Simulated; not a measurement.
KY3F10: field gradients at two levels of theory

Cell: a measured structure from the Crystallography Open Database (COD), its atoms then relaxed with PBE in this cell.

Space group Fm-3m (No. 225); a = 11.5439 Å.

```
site  Wyckoff  site symmetry       x       y       z
   K       8c           -43m  0.7500  0.7500  0.7500
   Y      24e           4m.m  0.7596  0.5000  0.5000
  F9      32f            .3m  0.8875  0.8875  0.8875
 F17      48i           m.m2  0.5000  0.6660  0.6660
```

One atom of each set is listed; the run and its k-mesh use a cell of 28 atoms with edges of 8.16, 8.16, 8.16 Å.

First run. Computed with an electronic-structure code: DFT, PBE, plane waves and PAW, scalar-relativistic, 420 eV cutoff, Γ-centred 4×4×4 k-points, Fermi–Dirac smearing 0.02 eV.

```tsv
site	V_zz (10²¹ V/m²)	η
Y	4.17	0.00
F9	-2.13	0.00
F17	5.19	0.31
```

Second run. The same atoms and settings, except that the functional is r2SCAN and the cutoff is 500 eV.

Q: What does the second run give?

A: 

| site | V_zz | η | change of V_zz |
| --- | --- | --- | --- |
| Y | 4.40 | 0.00 | +0.23 |
| F9 | -1.96 | 0.00 | +0.17 |
| F17 | 4.85 | 0.33 | -0.34 |

The largest change of V_zz is on F17, from 5.19 to 4.85. In per cent, |V_zz| changes by +6 on Y, -8 to -7 on F (all sites that start above 0.5). Sites without a gradient aren't listed.

Without spin–orbit coupling (the program notes it for Y) the gradients can shift by some per cent, and by up to a factor of two, as the program warns.

Time and hardware: of two timed runs behind this (inputs of 28 atoms), the shorter needed 72 s of wall time and the longer 78 s, on one thread of Intel Xeon Platinum 8259CL (Skylake/Cascade Lake). Launch command: `dft run input.yaml --threads 1 --pin off --max-ram 3072MiB --backend cpu --events-out ev --progress --plain --runs-dir out`. The hosts were shared with other jobs. The program was a development build.
